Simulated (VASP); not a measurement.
# BaFeO3 (Pm-3m) in VASP: notebook, part 3 of 3

VASP 6.6.1. The steps go on from the part before.

### Step 6. Phonons, PBE, collinear spin, ferromagnetic start

The input, POSCAR:

```
BaFeO3
1.0
    4.0200000000      0.0000000000      0.0000000000
    0.0000000000      4.0200000000      0.0000000000
    0.0000000000      0.0000000000      4.0200000000
Ba Fe O
1 1 3
Direct
    0.0000000000      0.0000000000      0.0000000000
    0.5000000000      0.5000000000      0.5000000000
    0.5000000000      0.0000000000      0.5000000000
    0.0000000000      0.5000000000      0.5000000000
    0.5000000000      0.5000000000      0.0000000000
```

The input, INCAR.step1:

```
PREC = Accurate
ENCUT = 600
EDIFF = 1E-8
ISMEAR = 0
SIGMA = 0.02
LREAL = False
LASPH = True
NELM = 120
ALGO = Fast
ISIF = 3
LWAVE = False
LCHARG = False
ISPIN = 2
MAGMOM = 0 3 0 0 0
LORBIT = 11
LMAXMIX = 4
GGA = PE
IBRION = 2
NSW = 40
EDIFFG = -0.002
```

The input, INCAR.step2:

```
PREC = Accurate
ENCUT = 600
EDIFF = 1E-8
ISMEAR = 0
SIGMA = 0.02
LREAL = False
LASPH = True
NELM = 120
ALGO = Fast
ISIF = 2
LWAVE = False
LCHARG = False
ISPIN = 2
MAGMOM = 0 3 0 0 0
LORBIT = 11
LMAXMIX = 4
GGA = PE
IBRION = 8
NSW = 1
```

The input, KPOINTS:

```
Automatic mesh
0
Gamma
  5 5 5
```

Potentials or basis: VASP PAW PBE potentials, release 64 (Ba_sv, Fe, O).

Started as:

```
$ cat potpaw_PBE.64/Ba_sv/POTCAR potpaw_PBE.64/Fe/POTCAR potpaw_PBE.64/O/POTCAR > POTCAR
$ cp INCAR.step1 INCAR
$ mpirun -np 1 vasp_std > vasp.out
$ cp CONTCAR POSCAR
$ cp INCAR.step2 INCAR
$ mpirun -np 1 vasp_std > vasp.out
```

OUTCAR:

```text
PREC = Accurate
   ENCUT = 600
   EDIFF = 1E-8
   ISMEAR = 0
   LREAL = False
   LASPH = True
   NELM = 120
   ISIF = 2
   ISPIN = 2
   LORBIT = 11
   GGA = PE
   IBRION = 8
   NSW = 1

 ion  position               nearest neighbor table
   1  0.000  0.000  0.000-   3 2.81   4 2.81   5 2.81   3 2.81   4 2.81   4 2.81   5 2.81   4 2.81
                             3 2.81   5 2.81   3 2.81   5 2.81   2 3.44   2 3.44   2 3.44   2 3.44
   2  0.500  0.500  0.500-   3 1.99   4 1.99   5 1.99   5 1.99   3 1.99   4 1.99   1 3.44   1 3.44
                             1 3.44   1 3.44   1 3.44   1 3.44   1 3.44   1 3.44
   3  0.500  0.000  0.500-   2 1.99   2 1.99   1 2.81   1 2.81   1 2.81   1 2.81
   4  0.000  0.500  0.500-   2 1.99   2 1.99   1 2.81   1 2.81   1 2.81   1 2.81
   5  0.500  0.500  0.000-   2 1.99   2 1.99   1 2.81   1 2.81   1 2.81   1 2.81

  LATTYP: Found a simple cubic cell.
 ALAT       =     3.9729854592

  Lattice vectors:

 A1 = (   3.9729854592,   0.0000000000,   0.0000000000)
 A2 = (   0.0000000000,   3.9729854592,   0.0000000000)
 A3 = (   0.0000000000,   0.0000000000,   3.9729854592)

Analysis of symmetry for initial positions (statically):
=====================================================================
 Subroutine PRICEL returns:
 Original cell was already a primitive cell.

 Routine SETGRP: Setting up the symmetry group for a
[... 804 lines left out ...]
  2Z    -0.000000    0.000000    2.412623    0.000000   -0.000000   -2.805315   -0.000000    0.000000    1.441980   -0.000000    0.000000    1.441980   -0.000000    0.000000   -2.491268
  3X     1.573565    0.000000    0.000000    1.428493    0.000000    0.000000   -5.762617    0.000000    0.000000    3.200824    0.000000    0.000000   -0.440265    0.000000    0.000000
  3Y     0.000000    0.959535    0.000000   -0.000000   -2.492322    0.000000    0.000000   -4.860454    0.000000    0.000000    3.196620    0.000000    0.000000    3.196620    0.000000
  3Z     0.000000    0.000000    1.573565    0.000000    0.000000    1.428493    0.000000    0.000000   -5.762617    0.000000    0.000000   -0.440265    0.000000    0.000000    3.200824
  4X     0.959535    0.000000    0.000000   -2.492322   -0.000000    0.000000    3.196620    0.000000    0.000000   -4.860454    0.000000    0.000000    3.196620    0.000000    0.000000
  4Y     0.000000    1.573565    0.000000    0.000000    1.428493    0.000000    0.000000    3.200824    0.000000    0.000000   -5.762617    0.000000    0.000000   -0.440265    0.000000
  4Z     0.000000    0.000000    1.573565    0.000000    0.000000    1.428493    0.000000    0.000000   -0.440265    0.000000    0.000000   -5.762617    0.000000    0.000000    3.200824
  5X     1.573565    0.000000    0.000000    1.428493    0.000000    0.000000   -0.440265    0.000000    0.000000    3.200824    0.000000    0.000000   -5.762617    0.000000    0.000000
  5Y     0.000000    1.573565    0.000000    0.000000    1.428493    0.000000    0.000000    3.200824    0.000000    0.000000   -0.440265    0.000000    0.000000   -5.762617    0.000000
  5Z     0.000000   -0.000000    0.959535    0.000000   -0.000000   -2.492322   -0.000000    0.000000    3.196620    0.000000    0.000000    3.196620    0.000000    0.000000   -4.860454

 Eigenvectors and eigenvalues of the dynamical matrix
 ----------------------------------------------------

   1 f  =   12.611193 THz    79.238462 2PiTHz  420.664114 cm-1    52.155679 meV
             X         Y         Z           dx          dy          dz
      0.000000  0.000000  0.000000     0.000305   -0.001667    0.028694
      1.986493  1.986493  1.986493     0.001829   -0.009997    0.172059
      1.986493  0.000000  1.986493    -0.005579   -0.037442   -0.524799
      0.000000  1.986493  1.986493     0.006850    0.030492   -0.524799
      1.986493  1.986493  0.000000    -0.005579    0.030492    0.644413
[... 105 lines left out ...]
  15 f/i=    0.022605 THz     0.142034 2PiTHz    0.754036 cm-1     0.093488 meV
             X         Y         Z           dx          dy          dz
      0.000000  0.000000  0.000000    -0.109635    0.739308    0.112400
      1.986493  1.986493  1.986493    -0.068778    0.463799    0.070514
      1.986493  0.000000  1.986493    -0.037674    0.257040    0.038625
      0.000000  1.986493  1.986493    -0.038117    0.254053    0.038625
      1.986493  1.986493  0.000000    -0.037674    0.254053    0.039079

--------------------------------------------------------------------------------------------------------

 ELASTIC MODULI CONTR FROM IONIC RELAXATION (kBar)
 Direction    XX          YY          ZZ          XY          YZ          ZX
 --------------------------------------------------------------------------------
 XX           0.0000      0.0000      0.0000      0.0000      0.0000      0.0000
 YY           0.0000      0.0000      0.0000      0.0000      0.0000      0.0000
 ZZ           0.0000      0.0000      0.0000      0.0000      0.0000      0.0000
 XY           0.0000      0.0000      0.0000      0.0000      0.0000      0.0000
 YZ           0.0000      0.0000      0.0000      0.0000      0.0000      0.0000
 ZX           0.0000      0.0000      0.0000      0.0000      0.0000      0.0000
 --------------------------------------------------------------------------------

 total charge

# of ion       s       p       d       tot
------------------------------------------
    1        2.008   5.651   0.328   7.987
    2        0.380   0.568   5.930   6.878
    3        1.566   3.392   0.000   4.958
    4        1.566   3.392   0.000   4.958
    5        1.566   3.392   0.000   4.958
--------------------------------------------------
tot          7.085  16.395   6.258  29.738

 magnetization (x)

# of ion       s       p       d       tot
------------------------------------------
    1        0.001   0.010   0.006   0.018
    2        0.022   0.015   3.021   3.059
    3        0.011   0.158   0.000   0.169
    4        0.011   0.158   0.000   0.169
    5        0.011   0.158   0.000   0.169
--------------------------------------------------
tot          0.055   0.500   3.027   3.583
```

OUTCAR.step1:

```text
PREC = Accurate
   ENCUT = 600
   EDIFF = 1E-8
   ISMEAR = 0
   LREAL = False
   LASPH = True
   NELM = 120
   ISIF = 3
[... 890 lines left out ...]
    2        0.380   0.568   5.930   6.878
    3        1.565   3.392   0.000   4.958
    4        1.565   3.392   0.000   4.958
    5        1.565   3.392   0.000   4.958
--------------------------------------------------
tot          7.084  16.396   6.258  29.738

 magnetization (x)

# of ion       s       p       d       tot
------------------------------------------
    1        0.001   0.010   0.006   0.018
    2        0.022   0.015   3.022   3.059
    3        0.011   0.158   0.000   0.169
    4        0.011   0.158   0.000   0.169
    5        0.011   0.158   0.000   0.169
--------------------------------------------------
tot          0.055   0.500   3.027   3.583
```

OSZICAR.step1:

```text
N       E                     dE             d eps       ncg     rms          rms(c)
DAV:   1     0.343563390038E+03    0.34356E+03   -0.19000E+04   960   0.172E+03
DAV:   2    -0.657089619366E+01   -0.35013E+03   -0.32787E+03  1056   0.397E+02
[... 83 lines left out ...]
RMM:  13    -0.343641627411E+02   -0.13781E-06   -0.15067E-06  1180   0.581E-03    0.176E-03
RMM:  14    -0.343641627621E+02   -0.21064E-07   -0.79820E-07  1095   0.431E-03    0.830E-04
RMM:  15    -0.343641628079E+02   -0.45832E-07   -0.42556E-07   820   0.239E-03    0.373E-04
RMM:  16    -0.343641628234E+02   -0.15466E-07   -0.25362E-07   784   0.186E-03    0.135E-04
RMM:  17    -0.343641628394E+02   -0.15961E-07   -0.16886E-07   680   0.129E-03    0.250E-04
RMM:  18    -0.343641628469E+02   -0.74883E-08   -0.10811E-07   663   0.106E-03    0.113E-04
RMM:  19    -0.343641628520E+02   -0.51291E-08   -0.69146E-08   617   0.773E-04
   3 F= -.34364163E+02 E0= -.34363871E+02  d E =-.341436E-01  mag=     3.7600
```

Run time: 6.9 min. Hardware: 1 thread of Intel Xeon 6975P-C (Granite Rapids), shared host; peak memory 0.38 GiB.

What came out:

```
Relaxed volume                                          : 12.54 Å³/atom
Relaxed cell                                            : a = 3.973 Å, b = 3.973 Å, c = 3.973 Å, α = 90.00°, β = 90.00°, γ = 90.00°
Space group after relaxing (to 0.05 Å)                  : Pm-3m (No. 221)
Net moment                                              : 3.76 μB per cell
Site moments                                            : Ba +0.02; Fe +3.06; O +0.17 μB
Valence electrons inside the program's atomic spheres   : Ba 7.99; Fe 6.88; O 4.96
Highest phonon frequency at Γ, LO-TO splitting left out : 421 cm⁻¹
```

Step by step:
```tsv
step	energy change (eV)	largest force (eV/Å)	pressure (GPa)	volume (Å³)
1	0.0000	0.0000	-4.69	64.96
2	-0.0224	0.0000	3.07	61.46
3	-0.0341	0.0000	0.00	62.71
```

Final structure:
```
CELL_PARAMETERS angstrom
3.97299 0.00000 0.00000
0.00000 3.97299 0.00000
0.00000 0.00000 3.97299
ATOMIC_POSITIONS crystal
Ba 0.00000 0.00000 0.00000
Fe 0.50000 0.50000 0.50000
O 0.50000 0.00000 0.50000
O 0.00000 0.50000 0.50000
O 0.50000 0.50000 0.00000
```

Phonon frequencies in cm⁻¹ (negative: imaginary):
| q point | frequencies |
| --- | --- |
| (0.000, 0.000, 0.000) | -1 -1 -1 80 80 80 177 177 177 301 301 301 421 421 421 |

Caveat: a cell with one magnetic atom can't hold antiferromagnetic order, which such compounds often take.

### Step 7. Overview

```tsv
task	cell	k mesh	cutoff (eV)	k mesh for the DOS	occupations for the DOS	gap on the mesh (eV)	pressure (GPa)	moment (μB)
optical spectrum	as given	7 × 7 × 7	520	-	-	none	-4.2	3.88
density of states	as given	7 × 7 × 7	520	11 × 11 × 11	tetrahedron	-	-	3.88
electric field gradients	as given	7 × 7 × 7	520	-	-	none	-4.2	3.88
core levels	as given	7 × 7 × 7	520	-	-	none	-4.2	3.88
phonons	relaxed	5 × 5 × 5	600	-	-	-	-	3.76
```

Alike in all rows: level PBE; potentials or basis VASP PAW PBE potentials, release 64 (Ba_sv, Fe, O); spin collinear, ferromagnetic start; smearing gaussian 0.02 eV.

Every run on the cell as given and a fine mesh finds a metal.

Caveats: a cell with one magnetic atom can't hold antiferromagnetic order, which such compounds often take; semilocal functionals often make such compounds metallic where correlation or magnetic order opens a gap, which also shifts bond lengths (some runs); spectra need much finer meshes, so this one isn't converged (some runs); independent-particle spectra lack excitons (some runs); the intraband (Drude) part of a metal's response may be missing (some runs); tetrahedron occupations give inexact forces and stress in metals (some runs).

Total energies depend on the potentials used, so only differences within one code and one set of settings carry meaning.
